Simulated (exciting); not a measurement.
# CeS (Fm-3m) in exciting: reference runs

Reference runs on CeS: the cell as given.

Program: exciting sodium. These are calculated values, not measurements. Logs are shortened: lines on timing, memory, paths and dates and some standing lists are left out, and cuts for length are marked.

## (1) The crystal as given

Symmetry: Fm-3m, No. 225, cubic system. Conventional cell: a = 5.778 Å, b = 5.778 Å, c = 5.778 Å, α = 90.00°, β = 90.00°, γ = 90.00°. Ce (site symmetry m-3m) is surrounded by 6 S at 2.89 Å. S (site symmetry m-3m) is surrounded by 6 Ce at 2.89 Å.

## (2) Single point, PBE, collinear spin, ferromagnetic start

input.xml reads:

```xml
<input>
  <title>CeS</title>
  <structure speciespath="./" tshift="false">
    <crystal scale="1">
      <basevect>0.000000000000 5.459418774044 5.459418774044</basevect>
      <basevect>5.459418774044 0.000000000000 5.459418774044</basevect>
      <basevect>5.459418774044 5.459418774044 0.000000000000</basevect>
    </crystal>
    <species speciesfile="Ce.xml" rmt="2.3">
      <atom coord="0.000000000000 0.000000000000 0.000000000000" bfcmt="0 0 -8"/>
    </species>
    <species speciesfile="S.xml" rmt="1.9">
      <atom coord="0.500000000000 0.500000000000 0.500000000000" bfcmt="0 0 0"/>
    </species>
  </structure>
  <groundstate do="fromscratch" ngridk="8 8 8" rgkmax="7.8" gmaxvr="14" lmaxapw="10" lmaxmat="10" lmaxvr="8" xctype="GGA_PBE" stype="Fermi Dirac" swidth="0.00183747" nempty="26" ValenceRelativity="iora*" epsengy="1e-05" epspot="1e-05" maxscl="90" tforce="true" outputlevel="normal">
    <spin reducebf="0.5"/>
  </groundstate>
</input>
```

Potentials or basis: all-electron LAPW+lo, shipped species files, valence relativity iora*.

Started as:

```
> OMP_NUM_THREADS=1 exciting_smp
```

INFO.OUT:

```text
================================================================================
EXCITING SODIUM started
[... 10 lines left out ...]

 Lattice vectors (cartesian) :
      0.0000000000      5.4594187740      5.4594187740
      5.4594187740      0.0000000000      5.4594187740
      5.4594187740      5.4594187740      0.0000000000

 Reciprocal lattice vectors (cartesian) :
     -0.5754445269      0.5754445269      0.5754445269
      0.5754445269     -0.5754445269      0.5754445269
      0.5754445269      0.5754445269     -0.5754445269

 Unit cell volume                           :     325.4387194124
 Brillouin zone volume                      :       0.7622025243

 Species :    1 (Ce)
     parameters loaded from                 :    Ce.xml
     name                                   :    cerium
     nuclear charge                         :     -58.00000000
     electronic charge                      :      58.00000000
     atomic mass                            :  255415.84300000
     muffin-tin radius                      :       2.30000000
     # of radial points in muffin-tin       :     450

     atomic positions (lattice) :
       1 :   0.00000000  0.00000000  0.00000000

     magnetic fields (cartesian) :
       1 :   0.00000000  0.00000000 -8.00000000

 Species :    2 (S)
     parameters loaded from                 :    S.xml
     name                                   :    sulphur
     nuclear charge                         :     -16.00000000
     electronic charge                      :      16.00000000
     atomic mass                            :   58452.74216000
     muffin-tin radius                      :       1.90000000
     # of radial points in muffin-tin       :     300

     atomic positions (lattice) :
       1 :   0.50000000  0.50000000  0.50000000

     magnetic fields (cartesian) :
       1 :   0.00000000  0.00000000  0.00000000

 Total number of atoms per unit cell        :       2

 Spin treatment                             :    spin-polarised
[... 29 lines left out ...]
 Number of empty states                     :      26
 Total number of valence states             :      72

 Maximum Hamiltonian size                   :     416
 Maximum number of plane-waves              :     392
 Total number of local-orbitals             :      24

 Exchange-correlation type                  :      20
[... 23 lines left out ...]
+ SCF iteration number :    1                                                  +
++++++++++++++++++++++++++++++++++++++++++++++++++++++++++++++++++++++++++++++++
 Total energy                               :     -9210.24685764
 _______________________________________________________________
 Fermi energy                               :         0.42106155
 Kinetic energy                             :      9948.92790205
 Coulomb energy                             :    -18924.30813538
 Exchange energy                            :      -231.02436296
 Correlation energy                         :        -3.84226135
 No external B-field energy in total energy
[... 359 lines left out ...]
 RMS change in effective potential (target) :  0.221885E-03  ( 0.100000E-04)
 Absolute change in total energy   (target) :  0.762759E-01  ( 0.100000E-04)
 Charge distance                   (target) :  0.339604E-04  ( 0.100000E-04)
 Abs. change in max-nonIBS-force   (target) :   0.00000      ( 0.500000E-04)

++++++++++++++++++++++++++++++++++++++++++++++++++++++++++++++++++++++++++++++++
[... 23 further cycles ...]
+ SCF iteration number :   34                                                  +
++++++++++++++++++++++++++++++++++++++++++++++++++++++++++++++++++++++++++++++++
 Total energy                               :     -9264.72072235
 _______________________________________________________________
 Fermi energy                               :         0.37506506
 Kinetic energy                             :      9912.00395248
 Coulomb energy                             :    -18940.70888024
 Exchange energy                            :      -232.16014979
 Correlation energy                         :        -3.85564479
 No external B-field energy in total energy
[... 364 lines left out ...]
 RMS change in effective potential (target) :  0.545780E-07  ( 0.100000E-04)
 Absolute change in total energy   (target) :  0.122125E-05  ( 0.100000E-04)
 Charge distance                   (target) :  0.845610E-09  ( 0.100000E-04)
 Abs. change in max-nonIBS-force   (target) :   0.00000      ( 0.500000E-04)

++++++++++++++++++++++++++++++++++++++++++++++++++++++++++++++++++++++++++++++++
| Convergency criteria checked for the last 2 iterations                       +
| Convergence targets achieved. Performing final SCF iteration                 +
++++++++++++++++++++++++++++++++++++++++++++++++++++++++++++++++++++++++++++++++
 Total energy                               :     -9264.72075235
 _______________________________________________________________
 Fermi energy                               :         0.37506506
 Kinetic energy                             :      9912.00393110
 Coulomb energy                             :    -18940.70888798
 Exchange energy                            :      -232.16015066
 Correlation energy                         :        -3.85564480
 No external B-field energy in total energy
[... 14 lines left out ...]
 Moments :
     interstitial                           :         0.09986424
     moment in muffin-tin spheres :
                  atom     1    Ce          :         0.58142391
                  atom     2     S          :        -0.01439486
     total moment in muffin-tins            :         0.56702905
     total moment                           :         0.66689329

++++++++++++++++++++++++++++++++++++++++++++++++++++++++++++++++++++++++++++++++
+ Self-consistent loop stopped                                                 +
++++++++++++++++++++++++++++++++++++++++++++++++++++++++++++++++++++++++++++++++
 STATE.OUT is written

--------------------------------------------------------------------------------
- Writing atomic positions and forces                                          -
--------------------------------------------------------------------------------

 Atomic positions (lattice) :
 atom     1  Ce  :     0.00000000    0.00000000    0.00000000
 atom     2   S  :     0.50000000    0.50000000    0.50000000

 Total atomic forces including IBS (cartesian) :
 atom     1  Ce  :     0.00000000   -0.00000000    0.00000000
 atom     2   S  :    -0.00000000    0.00000000   -0.00000000

 Atomic force components including IBS (cartesian) :
 atom     1  Ce  :    -0.00000000    0.00000000   -0.00000000   HF force
                 :     0.00000000   -0.00000000    0.00000000   core correction
                 :     0.00000000   -0.00000000   -0.00000000   IBS correction
 atom     2   S  :     0.00000000   -0.00000000    0.00000000   HF force
                 :    -0.00000000    0.00000000   -0.00000000   core correction
                 :    -0.00000000    0.00000000    0.00000000   IBS correction

********************************************************************************
[... 7 lines left out ...]
| EXCITING SODIUM stopped                                                      =
================================================================================
```

WARNINGS.OUT:

```text
Inversion symmetry is present. Consider using input%groundstate%solver%type = "inversionsymmetry"
```

It took 12 min on 1 thread of Arm Neoverse N1, shared host; peak memory 0.18 GiB.

What came out:

* Free energy: -252105.9465 eV
* Band gap on the k mesh: none (metal or under the smearing width)
* Net moment: 0.67 μB per cell
* Site moments: Ce +0.58; S -0.01 μB
* All electrons inside the program's atomic spheres: Ce 54.39; S 13.59 (radii Ce 2.3, S 1.9 bohr)

Levels at points of the mesh, in eV from the Fermi level:
Spin up:
```tsv
k point	band 5	band 6	band 7	band 8	band 9	band 10	band 11	band 12	band 13	band 14
(0.00, 0.00, 0.00)	-13.94	-3.26	-3.26	-3.26	-0.05	0.24	0.24	0.24	0.41	0.41
(0.50, 0.00, 0.00)	-12.50	-5.81	-4.70	-4.70	-0.08	0.06	0.06	0.25	0.25	0.33
(0.50, 0.50, 0.00)	-13.76	-3.75	-3.32	-3.32	-1.84	0.15	0.17	0.24	0.24	0.31
```
Spin down:
```csv
k point,band 7,band 8,band 9,band 10,band 11,band 12
"(0.00, 0.00, 0.00)",-3.22,-3.22,0.31,0.37,0.37,0.37
"(0.50, 0.00, 0.00)",-4.67,-4.67,0.28,0.42,0.42,0.65
"(0.50, 0.50, 0.00)",-3.29,-3.29,-1.71,0.53,0.56,0.63
```

Caveat: the magnetic or orbital state may not be the lowest; the log's total energy holds no entropy term; the free energy is that total less TS from the occupations; spin-orbit coupling is left out, which moves the levels of the heavy elements; without U or exact exchange the f levels are misplaced, which can close gaps and shift moments and volumes. With open d or f shells a metallic result of PBE can be an artefact of self-interaction; +U or a hybrid may open a gap.
